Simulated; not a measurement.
BN with oxygen replacing N: field gradients at two levels of theory

Cell: a supercell of BN (zinc blende type, F-43m) built from a structure deposited in the COD, with the ions relaxed around the defect (PBE).

Space group F-43m (No. 216); a = 10.8450 Å.

| site | Wyckoff | site symmetry | x | y | z |
| --- | --- | --- | --- | --- | --- |
| B1 | 16e | .3m | 0.4124 | 0.0876 | 0.4124 |
| B3 | 24g | 2.mm | 0.7500 | 0.0840 | 0.7500 |
| B5 | 48h | ..m | 0.7507 | 0.9169 | 0.5831 |
| B14 | 4d | -43m | 0.7500 | 0.7500 | 0.7500 |
| B18 | 16e | .3m | 0.0832 | 0.5832 | 0.9168 |
| O | 4a | -43m | 0.5000 | 0.0000 | 0.5000 |
| N29 | 48h | ..m | 0.6663 | 0.0001 | 0.6663 |
| N32 | 16e | .3m | 0.8334 | 0.8334 | 0.6666 |
| N36 | 16e | .3m | 0.1667 | 0.6667 | 0.8333 |
| N42 | 24f | 2.mm | 0.0000 | 0.6666 | 0.0000 |

One atom of each set is listed; the run and its k-mesh use a cell of 54 atoms with edges of 7.67, 7.67, 7.67 Å.

First run. Method: Kohn–Sham DFT, PBE, plane waves and PAW, scalar-relativistic, 420 eV cutoff, Γ-centred 3×3×3 k-points, Fermi–Dirac smearing 0.01 eV, cell charge +1.

```csv
site,V_zz (10²¹ V/m²),η
B1,2.02,0.00
B3,-0.16,0.91
B5,-0.14,0.95
B18,0.049,0.00
O,0.00,–
N29,0.43,0.94
N32,-0.14,0.00
N36,-0.085,0.00
N42,0.052,0.87
```

Second run. The same atoms and settings, except that the functional is r2SCAN and the cutoff is 500 eV.

(1) Given the first result, estimate the second.

Results:

(1) 

```tsv
site	V_zz	η	change of V_zz
B1	2.06	0.00	+0.04
B3	-0.16	0.88	0.00
B5	-0.14	0.96	0.00
B18	0.051	0.00	0.00
O	0.00	–	0.00
N29	0.46	0.86	+0.03
N32	-0.14	0.00	0.00
N36	-0.094	0.00	-0.01
N42	0.055	0.81	0.00
```

The largest change of V_zz is on B1, from 2.02 to 2.06. In per cent, |V_zz| changes by +2 on B (all sites that start above 0.5). Other sites without a gradient aren't listed.

The defect repeats with the cell of 54 atoms, so it feels its images: sites between two images don't show the values beside a lone defect, and zeros or small values of η there can come from the images' arrangement. The relaxation keeps the site symmetry -43m of the start, so the impurity can't leave its site; a start off the site could end lower. A uniform background compensates the cell's charge.
For the first run: The cell keeps the host's lattice, where the PBE pressure is 6 GPa (in a charged cell this depends on the convention for the mean potential).

Of two timed runs behind this (inputs of 54 atoms), the shorter needed 80 s of wall time and the longer 2 min, on one thread of Arm Neoverse V1. Launch command: `dft run input.yaml --threads 1 --pin off --max-ram 3072MiB --backend cpu --events-out ev --progress --plain --runs-dir out`. The machines were shared with other jobs. The program was a development build.
